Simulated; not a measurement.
# ZnSnN2: the cell at several levels of theory

Cell and atoms of ZnSnN2 in the database structure are relaxed in turn with PBE and r2SCAN.

Program: an electronic-structure code. PAW datasets, plane waves, zero pressure. (Simulation; spin polarisation is off.)

## 1. The structure to begin with

The symmetry is Pna2_1 (No. 33, orthorhombic); conventional cell a = 5.854 Å, b = 6.737 Å, c = 5.481 Å, 13.51 Å³ an atom. Zn has 4 N at 2.05–2.07 Å; Sn has 4 N at 2.06–2.08 Å; N has 2 Zn at 2.05–2.07 Å and 2 Sn at 2.07–2.08 Å; N has 2 Zn at 2.05 Å and 2 Sn at 2.06–2.07 Å.

Coordinates:

```
Zn Sn N
1.0
     5.85427    0.00000    0.00000
     0.00000    6.73745    0.00000
     0.00000    0.00000    5.48058
Zn Sn N
4 4 8
Direct
  0.58306 0.87495 0.99881
  0.41694 0.12505 0.49881
  0.91694 0.37495 0.49881
  0.08306 0.62505 0.99881
  0.58840 0.37506 0.99927
  0.41160 0.62494 0.49927
  0.91160 0.87506 0.49927
  0.08840 0.12494 0.99927
  0.58240 0.37437 0.37835
  0.41760 0.62563 0.87835
  0.91760 0.87437 0.87835
  0.08240 0.12563 0.37835
  0.57972 0.87579 0.37356
  0.42028 0.12421 0.87356
  0.92028 0.37579 0.87356
  0.07972 0.62421 0.37356
```

## 2. Relaxation with PBE

The input, input.yaml:

```yaml
crystal:
  lattice:
    - [5.8542731, 0.0, 0.0]
    - [0.0, 6.7374542, 0.0]
    - [0.0, 0.0, 5.48058331]
  atoms:
    - { symbol: Zn, position: [0.58306262, 0.87494525, 0.99881237] }
    - { symbol: Zn, position: [0.41693738, 0.12505475, 0.49881237] }
    - { symbol: Zn, position: [0.91693738, 0.37494525, 0.49881237] }
    - { symbol: Zn, position: [0.08306262, 0.62505475, 0.99881237] }
    - { symbol: Sn, position: [0.58840042, 0.37506264, 0.9992746] }
    - { symbol: Sn, position: [0.41159958, 0.62493736, 0.4992746] }
    - { symbol: Sn, position: [0.91159958, 0.87506264, 0.4992746] }
    - { symbol: Sn, position: [0.08840042, 0.12493736, 0.9992746] }
    - { symbol: "N", position: [0.58239595, 0.37436694, 0.37835473] }
    - { symbol: "N", position: [0.41760405, 0.62563306, 0.87835473] }
    - { symbol: "N", position: [0.91760405, 0.87436694, 0.87835473] }
    - { symbol: "N", position: [0.08239595, 0.12563306, 0.37835473] }
    - { symbol: "N", position: [0.57971582, 0.87578583, 0.37355931] }
    - { symbol: "N", position: [0.42028418, 0.12421417, 0.87355931] }
    - { symbol: "N", position: [0.92028418, 0.37578583, 0.87355931] }
    - { symbol: "N", position: [0.07971582, 0.62421417, 0.37355931] }
kpoints:
  mp_grid: { grid: [4, 4, 4] }
hamiltonian:
  xc: pbe
scf:
  occupations: { method: fermi_dirac, width: 0.02 }
relax:
  f_tol: 0.005
  cell: {}
```

Output, shortened:

```text
[...]
Pseudopotentials: kind: paw
Pseudopotential: Zn, paw, valence charge 12, recommended cutoff 420 eV (normal), Zn.paw
Pseudopotential: Sn, paw, valence charge 14, recommended cutoff 420 eV (normal), Sn.paw
Pseudopotential: N, paw, valence charge 5, recommended cutoff 420 eV (normal), N.paw
Functional definition: PBE
[...]
Crystal: 16 atoms, lattice volume = 216.170 Å³
Basis set: ecut = 420 eV, 4231 PW (Γ), exchange–correlation on 80×96×80 points (8 copies of the dense FFT grid, shifted against one another)
Bands: 88, of which v1, the nominal top of the filled ones, is band 72 counted from 1 (71 counted from 0)
Symmetry: 4 space group operations
Space group: Pna21 (ITA 33), of the structure as read, at distance tolerance 6.0e-5 Å
k-points: 27 of 64 (time reversal used)
[...]
SCF iter   1: F=—  HF=-40443.891494 eV  |F-HF|=—  |Δ(HF+E_count)|=         —  Δρ=1.29e-3  dr2=3.22e-3  ethr=1.77e-3  ⟨swp⟩=7.0  Hψ=10464  notcnv=0  defer=2
[...]
relax step   1: F+E_penalty+E_count = -40443.89424903 eV  Δ(F+E_penalty+E_count) = +0.000e0 eV  max|allowed force component| = 9.394e-2 eV/Å  Δτ_max = 0.0000 Å  P = +4.254 GPa  Ω = 216.170 Å³  (7 SCF iters, dr2 threshold 1.00e-7 eV, accepted)
[...]
  cell:  # Å, volume = 222.4712 Å³
    - [5.905765296516742, -6.0879480584827766e-18, 9.882985118026125e-18]
    - [-7.006381580662273e-18, 6.804409592594803, 9.685055469918143e-33]
    - [9.252134699837005e-18, 7.878310084075612e-33, 5.536140523848757]
  atoms:
    - { symbol: Zn, position: [0.5829339182807659, 0.8749867664801773, 0.9988885569335633] }
    - { symbol: Zn, position: [0.4170660817192342, 0.12501323351982296, 0.4988885569335631] }
    - { symbol: Zn, position: [0.9170660817192342, 0.37498676648017715, 0.4988885569335631] }
    - { symbol: Zn, position: [0.08293391828076586, 0.6250132335198229, 0.9988885569335633] }
    - { symbol: Sn, position: [0.5873749635661464, 0.3750194882063692, 0.9993244908931965] }
    - { symbol: Sn, position: [0.41262503643385384, 0.6249805117936308, 0.4993244908931964] }
    - { symbol: Sn, position: [0.9126250364338538, 0.8750194882063693, 0.4993244908931964] }
    - { symbol: Sn, position: [0.08737496356614623, 0.12498051179363083, 0.9993244908931965] }
    - { symbol: N, position: [0.5824840241373744, 0.3740217422720004, 0.37829126082840164] }
    - { symbol: N, position: [0.4175159758626257, 0.6259782577279996, 0.8782912608284016] }
    - { symbol: N, position: [0.9175159758626257, 0.8740217422720006, 0.8782912608284016] }
    - { symbol: N, position: [0.08248402413737443, 0.1259782577279996, 0.37829126082840164] }
    - { symbol: N, position: [0.5802894228130366, 0.8760650402670305, 0.3734967013448388] }
    - { symbol: N, position: [0.41971057718696353, 0.12393495973296961, 0.8734967013448384] }
    - { symbol: N, position: [0.9197105771869635, 0.3760650402670304, 0.8734967013448384] }
    - { symbol: N, position: [0.08028942281303654, 0.6239349597329696, 0.3734967013448388] }
```

It took 44 s on 1 × NVIDIA H100 80GB HBM3 with 2 threads of AMD EPYC 7R13 (Zen 3), shared host; peak host memory 1.4 GiB.

The path of the relaxation:

| step | energy change (meV/atom) | largest force (eV/Å) | pressure (GPa) | volume (Å³/atom) |
| --- | --- | --- | --- | --- |
| 1 | 0.0 | 0.0939 | 4.25 | 13.511 |
| 2 | -3.9 | 0.0342 | 0.63 | 13.823 |
| 3 | -3.9 | 0.0207 | 0.06 | 13.884 |
| 4 | -3.9 | 0.0069 | 0.01 | 13.894 |
| 5 | -3.9 | 0.0007 | 0.00 | 13.895 |
| 6 | -5.1 | 0.0006 | 0.10 | 13.895 |
| 7 | -5.1 | 0.0002 | 0.00 | 13.904 |
| 8 | -5.1 | 0.0002 | 0.00 | 13.904 |

Step 6 solves the same cell on a plane-wave basis chosen anew, so the energy can jump there without a move.

The table lists every geometry solved, with passes on a fresh basis, whose energies don't compare exactly with the rows above.

|  | before | after | change |
| --- | --- | --- | --- |
| a (Å) | 5.854 | 5.906 | +0.88 % |
| b (Å) | 6.737 | 6.804 | +0.99 % |
| c (Å) | 5.481 | 5.536 | +1.01 % |
| volume (Å³/atom) | 13.511 | 13.904 | +2.91 % |
| shortest distance (Å) | 2.048 | 2.067 | +0.89 % |
| space group | Pna2_1 | Pna2_1 | same |

## 3. r2SCAN: cell and atoms

The cell of step 2 is the starting point.

The input, input.yaml:

```yaml
crystal:
  lattice:
    - [5.9057652965, 0.0, 0.0]
    - [0.0, 6.8044095926, 0.0]
    - [0.0, 0.0, 5.5361405238]
  atoms:
    - { symbol: Zn, position: [0.5829339183, 0.8749867665, 0.9988885569] }
    - { symbol: Zn, position: [0.4170660817, 0.1250132335, 0.4988885569] }
    - { symbol: Zn, position: [0.9170660817, 0.3749867665, 0.4988885569] }
    - { symbol: Zn, position: [0.0829339183, 0.6250132335, 0.9988885569] }
    - { symbol: Sn, position: [0.5873749636, 0.3750194882, 0.9993244909] }
    - { symbol: Sn, position: [0.4126250364, 0.6249805118, 0.4993244909] }
    - { symbol: Sn, position: [0.9126250364, 0.8750194882, 0.4993244909] }
    - { symbol: Sn, position: [0.0873749636, 0.1249805118, 0.9993244909] }
    - { symbol: "N", position: [0.5824840241, 0.3740217423, 0.3782912608] }
    - { symbol: "N", position: [0.4175159759, 0.6259782577, 0.8782912608] }
    - { symbol: "N", position: [0.9175159759, 0.8740217423, 0.8782912608] }
    - { symbol: "N", position: [0.0824840241, 0.1259782577, 0.3782912608] }
    - { symbol: "N", position: [0.5802894228, 0.8760650403, 0.3734967013] }
    - { symbol: "N", position: [0.4197105772, 0.1239349597, 0.8734967013] }
    - { symbol: "N", position: [0.9197105772, 0.3760650403, 0.8734967013] }
    - { symbol: "N", position: [0.0802894228, 0.6239349597, 0.3734967013] }
kpoints:
  mp_grid: { grid: [4, 4, 4] }
hamiltonian:
  xc: r2scan
scf:
  occupations: { method: fermi_dirac, width: 0.02 }
relax:
  f_tol: 0.005
  cell: {}
```

Output:

```text
Engine: dft, x86_64-unknown-linux-gnu
[... 1 set-up line as earlier in the session ...]
Pseudopotential: Zn, paw, valence charge 12, recommended cutoff 500 eV (meta_gga), Zn.paw
Pseudopotential: Sn, paw, valence charge 14, recommended cutoff 500 eV (meta_gga), Sn.paw
Pseudopotential: N, paw, valence charge 5, recommended cutoff 500 eV (meta_gga), N.paw
Functional definition: r2SCAN
  parameter k0 = 0.174
  parameter k1 = 0.065
  parameter a1 = 4.9479
  exchange = r2scan_x(k0 = k0, k1 = k1, a1 = a1)
  correlation = r2scan_c
Crystal: 16 atoms, lattice volume = 222.471 Å³
Basis set: ecut = 500 eV, 5621 PW (Γ), exchange–correlation on 180×200×180 points (64 copies of the dense FFT grid, shifted against one another)
Bands: 88, of which v1, the nominal top of the filled ones, is band 72 counted from 1 (71 counted from 0)
[... 1 set-up line as earlier in the session ...]
Space group: Pna21 (ITA 33), of the structure as read, at distance tolerance 6.1e-5 Å
k-points: 27 of 64 (time reversal used)
Non-local potential: Zn, projectors of the file, l = 0: 2, l = 1: 2, l = 2: 3, l = 3: 1
Non-local potential: Sn, projectors of the file, l = 0: 2, l = 1: 2, l = 2: 2, l = 3: 2
Non-local potential: N, projectors of the file, l = 0: 2, l = 1: 2, l = 2: 1
PAW form: soft (Blöchl's): semilocal exchange-correlation on the pseudo side does not see the compensation charge
PAW frozen core: Zn, regenerated for the run's functional (the file was generated under x = pbe(κ = 0.804, μ = 0.2195149727645171), c = pbe(β = 0.06672455060314922))
PAW frozen core: Sn, regenerated for the run's functional (the file was generated under x = pbe(κ = 0.804, μ = 0.2195149727645171), c = pbe(β = 0.06672455060314922))
PAW frozen core: N, regenerated for the run's functional (the file was generated under x = pbe(κ = 0.804, μ = 0.2195149727645171), c = pbe(β = 0.06672455060314922))
PAW one-centre angular grid: Zn, 590 points (default); XC on 261 of its mesh's 2673 points in the sphere
PAW one-centre angular grid: Sn, 590 points (default); XC on 249 of its mesh's 2787 points in the sphere
PAW one-centre angular grid: N, 302 points (default); XC on 160 Gauss nodes
Initial density: superposition of atomic densities (neutral atoms: chi_scale 0, normalization atom), corrected by the library's trained network
Initial wavefunctions: pseudopotential atomic-orbital guess
Functional: x = r2scan, c = r2scan; τ floored in thin density (d = 2e-4 eV/Å³)
SCF iter   1: F=—  HF=-40536.932716 eV  |F-HF|=—  |Δ(HF+E_count)|=         —  Δρ=1.47e-2  dr2=2.47e-1  dr2_τ=5.48e-1  ethr=1.77e-3  ⟨swp⟩=7.0  Hψ=10549  notcnv=0  defer=15
preconditioner: auto → Resta (q_TF=auto, 2.538 Å⁻¹)  ε∞=4.5  [insulator: Δε(μ)=0.448 eV  Ē_g=16.014 eV  σ=0.020 eV  W_gap=1.00  n_scr=64 (ndim 8)  ℏωp=29.9 eV  f_vac=0.012  D(μ)=0.00/eV (n_scr^D=0)  ε∞_Penn≈4.5]
SCF iter   2: F=—  HF=-40537.059173 eV  |F-HF|=—  |Δ(HF+E_count)|=   1.26e-1  Δρ=4.49e-3  dr2=3.16e-2  dr2_τ=1.42e-3  ethr=1.72e-4  ⟨swp⟩=2.9  Hψ=4201  notcnv=0  defer=216
SCF iter   3: F=—  HF=-40537.051215 eV  |F-HF|=—  |Δ(HF+E_count)|=   7.96e-3  Δρ=3.82e-3  dr2=1.72e-2  dr2_τ=3.32e-4  ethr=2.19e-5  ⟨swp⟩=2.1  Hψ=3552  notcnv=0  defer=81
automatic band count: iteration 3 solves 83 bands in place of 88: the levels show a gap, and the empty bands left out lie too high to hold charge; the band table lists the bands solved (type scf.n_extra_bands for more)
SCF iter   4: F=—  HF=-40537.049426 eV  |F-HF|=—  |Δ(HF+E_count)|=   1.79e-3  Δρ=6.85e-4  dr2=6.01e-4  dr2_τ=2.61e-5  ethr=1.19e-5  ⟨swp⟩=2.9  Hψ=3448  notcnv=0  defer=81
SCF iter   5: F=—  HF=-40537.048665 eV  |F-HF|=—  |Δ(HF+E_count)|=   7.60e-4  Δρ=1.75e-4  dr2=7.46e-5  dr2_τ=3.28e-6  ethr=4.17e-7  ⟨swp⟩=2.0  Hψ=3236  notcnv=0  defer=81
SCF iter   6: F=—  HF=-40537.049159 eV  |F-HF|=—  |Δ(HF+E_count)|=   4.93e-4  Δρ=8.98e-5  dr2=1.54e-5  dr2_τ=2.53e-6  ethr=5.18e-8  ⟨swp⟩=2.0  Hψ=3624  notcnv=0  defer=81
SCF iter   7: F=—  HF=-40537.049158 eV  |F-HF|=—  |Δ(HF+E_count)|=   8.84e-7  Δρ=2.43e-5  dr2=1.29e-6  dr2_τ=2.24e-7  ethr=1.07e-8  ⟨swp⟩=2.0  Hψ=3478  notcnv=0  defer=81
SCF iter   8: F=—  HF=-40537.049158 eV  |F-HF|=—  |Δ(HF+E_count)|=   1.57e-7  Δρ=9.93e-6  dr2=1.61e-7  dr2_τ=1.76e-8  ethr=8.94e-10  ⟨swp⟩=2.0  Hψ=3520  notcnv=0  defer=81
SCF iter   9: F=-40537.049158 eV  HF=-40537.049158 eV  |F-HF|=6.19e-9  |Δ(HF+E_count)|=   1.25e-7  Δρ=3.58e-6  dr2=2.91e-8  dr2_τ=1.78e-9  ethr=6.94e-11  ⟨swp⟩=5.0  Hψ=8372  notcnv=0
SCF 1 converged in 9 iterations: F = -40537.049158 eV  dr2 = 2.91e-8
relax step   1: F+E_penalty+E_count = -40537.04915826 eV  Δ(F+E_penalty+E_count) = +0.000e0 eV  max|allowed force component| = 1.115e-1 eV/Å  Δτ_max = 0.0000 Å  P = -4.745 GPa  Ω = 222.471 Å³  (9 SCF iters, dr2 threshold 1.00e-7 eV, accepted)
[... 14 lines left out ...]
relax step   2: F+E_penalty+E_count = -40537.15601775 eV  Δ(F+E_penalty+E_count) = -1.069e-1 eV  max|allowed force component| = 5.460e-2 eV/Å  Δτ_max = 0.0082 Å  P = -0.436 GPa  Ω = 216.301 Å³  energy of the carried Pulay correction = +2.081e-3 eV  (6 SCF iters, dr2 threshold 1.60e-6 eV, accepted)
[... 12 lines left out ...]
relax step   3: F+E_penalty+E_count = -40537.15912754 eV  Δ(F+E_penalty+E_count) = -3.110e-3 eV  max|allowed force component| = 2.397e-2 eV/Å  Δτ_max = 0.0051 Å  P = -0.023 GPa  Ω = 215.581 Å³  energy of the carried Pulay correction = +2.328e-3 eV  (6 SCF iters, dr2 threshold 6.14e-7 eV, accepted)
[... 11 lines left out ...]
relax step   4: F+E_penalty+E_count = -40537.15936808 eV  Δ(F+E_penalty+E_count) = -2.405e-4 eV  max|allowed force component| = 4.550e-3 eV/Å  Δτ_max = 0.0025 Å  P = -0.009 GPa  Ω = 215.487 Å³  energy of the carried Pulay correction = +2.360e-3 eV  (6 SCF iters, dr2 threshold 3.59e-8 eV, accepted)
[... 12 lines left out ...]
relax step   5: F+E_penalty+E_count = -40537.15713713 eV  Δ(F+E_penalty+E_count) = +2.231e-3 eV  max|allowed force component| = 4.571e-3 eV/Å  Δτ_max = 0.0000 Å  P = -0.014 GPa  Ω = 215.487 Å³  stress off target by 3.77e-2 GPa  SCF on the basis re-selected at this cell (its energy is not comparable with the rows above)  (7 SCF iters)
basis re-selected at this cell: Δ(F+E_penalty+E_count) = +2.231e-3 eV, ΔP = -0.005 GPa vs the last step (what re-selecting the basis moved, of the pressure what is left beyond the Pulay correction that the steps carried, after the strain that the cell walked since its last selection, with what the two solves' SCF thresholds leave and, on support functions, any second-order correction that the steps lacked; it is no measure of the basis error at this ecutwfc). The dense FFT grid was sized anew with the basis: this SCF ran on 45×50×40 points, the steps before it on 45×50×45, so part of this shift can come from that change (see relax.cell in the input reference). This SCF's stress stands 3.77e-2 GPa from its target on what of the cell is left free (relax.cell.stress_tol is 5.00e-2 GPa) and its largest allowed force component is 4.57e-3 eV/Å (relax.f_tol is 5.00e-3 eV/Å): within both
SCF converged after 7 iterations
Free energy (F): -40537.157137 eV
Harris-Foulkes:  -40537.157137 eV  (|F-HF|=0.00e0)
Internal energy: -40537.157137 eV  (E = F + TS)
E sigma→0 (E₀):  -40537.157137 eV
Entropy (-TS):   -0.000000 eV (-0.000 meV/atom)
Fermi energy:    9.856309 eV
--- Per-component energies (eV) ---
  E_band       = -80.409626
  E_kinetic    = 2313.670738
  E_local      = -11335.966991  (includes V_loc(G=0)·N_el)
  E_nonlocal   = 2718.320739
  E_hartree    = 5375.458147
  E_xc         = -2461.572348
  E_vxc        = -1295.854381  (∫ρ·V_xc dr)
  E_paw        = -25102.661883  (= ΣΔE_a)
  E_vpaw       = -3307.379835  (= ΣTr[D̂ρ^β])
  E_aug_tail   = -0.000027  (compensation charges beyond the density's cutoff)
  E_vtau       = 75.883794  (kinetic-family band-sum trace: ∫τ·v_τ [+ j·A + Jᵃ·Aᵃ] dr)
  E_ewald      = -12046.379800
  E_core_change = 1.974288  (= ΣΔE_core)
  E_smearing   = -0.000000  (= −TS)
  E_closure    = -0.000000  (closes the sum)
  Σ components = -40537.157137   (vs F -40537.157137, Δ=0.00e0)
--- Forces (eV/Å), atoms counted from 1 ---
  atom   1  Zn     0.00289244    -0.00229420    -0.00305141
  atom   2  Zn    -0.00289244     0.00229420    -0.00305141
  atom   3  Zn    -0.00289244    -0.00229420    -0.00305141
  atom   4  Zn     0.00289244     0.00229420    -0.00305141
  atom   5  Sn    -0.00218246    -0.00080724     0.00129313
  atom   6  Sn     0.00218246     0.00080724     0.00129313
  atom   7  Sn     0.00218246    -0.00080724     0.00129313
  atom   8  Sn    -0.00218246     0.00080724     0.00129313
  atom   9  N      0.00316562     0.00176234    -0.00127581
  atom  10  N     -0.00316562    -0.00176234    -0.00127581
  atom  11  N     -0.00316562     0.00176234    -0.00127581
  atom  12  N      0.00316562    -0.00176234    -0.00127581
  atom  13  N      0.00216605    -0.00457102     0.00302981
  atom  14  N     -0.00216605     0.00457102     0.00302981
  atom  15  N     -0.00216605    -0.00457102     0.00302981
  atom  16  N      0.00216605     0.00457102     0.00302981
  max |Σ_I F_I| component: 1.71e-5 eV/Å
--- Stress (GPa, compression-positive) ---
       -0.037735      -0.000000       0.000000
       -0.000000      -0.015009       0.000000
        0.000000       0.000000       0.009270
  P = ⅓ Tr σ = -0.0145 GPa (-0.145 kbar)
--- Band table (eV; the first three rows and the last of 27) ---
  k-point 0: bands = ["-12.1280", "-12.1263", "-12.1177", "-12.1078", "-12.0967", "-12.0122", "-12.0023", "-11.8854", "-11.8850", "-11.8842", "-11.8834", "-11.8657", "-11.8199", "-11.8044", "-11.7917", "-11.7753", "-11.7715", "-11.7470", "-11.7466", "-11.7344", "-6.8805", "-5.3955", "-5.3704", "-4.6573", "-4.5777", "-4.3529", "-4.2694", "-4.2422", "2.0570", "2.4189", "2.8390", "3.5079", "3.7530", "3.7548", "3.7904", "3.8115", "3.8479", "3.8605", "3.9254", "3.9635", "3.9715", "4.1854", "4.1917", "4.2147", "4.2257", "4.3426", "4.3496", "4.3962", "4.4027", "4.4463", "4.4660", "4.5903", "4.9404", "5.2421", "5.2826", "5.6526", "5.6863", "5.6891", "6.1371", "6.2383", "6.8454", "7.3575", "7.5675", "7.7093", "7.8071", "8.0124", "8.6793", "8.6835", "8.7766", "9.5161", "9.5517", "9.5893", "10.1199", "12.8578", "13.7533", "14.3305", "14.9820", "15.1942", "15.2886", "15.3468", "15.8252", "16.0829", "16.8257", "16.8986", "17.0606", "17.5926", "18.1165", "18.4137"]
[... 3 lines left out ...]
--- Relaxed structure (4 steps of the walk, 4 accepted, 1 SCFs on fresh bases) ---
  F+E_penalty+E_count = -40537.15713713 eV   max|allowed force component| = 4.571e-3 eV/Å   (the final SCF, on the basis selected at the relaxed cell)
  cell:  # Å, volume = 215.4872 Å³
    - [5.847282508428727, -6.194496758595926e-33, 9.385601149387765e-34]
    - [-7.137075560808263e-33, 6.73326882015864, -8.243364492067378e-18]
    - [8.798183513006028e-34, -6.706889642066699e-18, 5.473200835446832]
  atoms:
    - { symbol: Zn, position: [0.5826773044795229, 0.8750049853997472, 0.9988348059342289] }
    - { symbol: Zn, position: [0.417322695520477, 0.12499501460025263, 0.49883480593422885] }
    - { symbol: Zn, position: [0.9173226955204772, 0.3750049853997473, 0.49883480593422885] }
    - { symbol: Zn, position: [0.08267730447952294, 0.6249950146002526, 0.9988348059342289] }
    - { symbol: Sn, position: [0.5881545180104679, 0.3750909811582085, 0.999198354930047] }
    - { symbol: Sn, position: [0.41184548198953214, 0.6249090188417914, 0.49919835493004716] }
    - { symbol: Sn, position: [0.9118454819895322, 0.8750909811582085, 0.49919835493004716] }
    - { symbol: Sn, position: [0.08815451801046793, 0.12490901884179145, 0.999198354930047] }
    - { symbol: N, position: [0.5824244487332983, 0.37437970412680616, 0.37828870306217033] }
    - { symbol: N, position: [0.41757555126670176, 0.6256202958731938, 0.8782887030621703] }
    - { symbol: N, position: [0.9175755512667019, 0.8743797041268061, 0.8782887030621703] }
    - { symbol: N, position: [0.08242444873329821, 0.1256202958731938, 0.37828870306217033] }
    - { symbol: N, position: [0.5798706858119826, 0.8757120493462484, 0.3736791459735535] }
    - { symbol: N, position: [0.4201293141880174, 0.12428795065375162, 0.8736791459735533] }
    - { symbol: N, position: [0.9201293141880175, 0.3757120493462482, 0.8736791459735533] }
    - { symbol: N, position: [0.07987068581198267, 0.6242879506537516, 0.3736791459735535] }
```

Wall time 35 s (1 × NVIDIA H100 80GB HBM3 with 2 threads of AMD EPYC 7R13 (Zen 3), shared host); peak host memory 1.4 GiB.

The path of the relaxation:

| step | energy change (meV/atom) | largest force (eV/Å) | pressure (GPa) | volume (Å³/atom) |
| --- | --- | --- | --- | --- |
| 1 | 0.0 | 0.1115 | -4.75 | 13.904 |
| 2 | -6.7 | 0.0546 | -0.44 | 13.519 |
| 3 | -6.9 | 0.0240 | -0.02 | 13.474 |
| 4 | -6.9 | 0.0046 | -0.01 | 13.468 |
| 5 | -6.7 | 0.0046 | -0.01 | 13.468 |

Step 5 solves the same cell on a plane-wave basis chosen anew, so the energy can jump there without a move.

The table lists every geometry solved, with passes on a fresh basis, whose energies don't compare exactly with the rows above.

```
                       before   after   change
                a (Å)   5.906   5.847  -0.99 %
                b (Å)   6.804   6.733  -1.05 %
                c (Å)   5.536   5.473  -1.14 %
     volume (Å³/atom)  13.904  13.468  -3.14 %
shortest distance (Å)   2.067   2.046  -0.99 %
          space group  Pna2_1  Pna2_1     same
```

## 4. Results

```
 level  a (Å)  b (Å)  c (Å)  volume (Å³/atom)  space group  SCF geometries
   PBE  5.906  6.804  5.536            13.904       Pna2_1               8
r2SCAN  5.847  6.733  5.473            13.468       Pna2_1               5
```

From the start to the first minimum the volume moved by +2.9 %. r2SCAN gives the smallest cell and PBE the largest; they differ by 3.2 % in volume, a mean of 1.1 % in length.
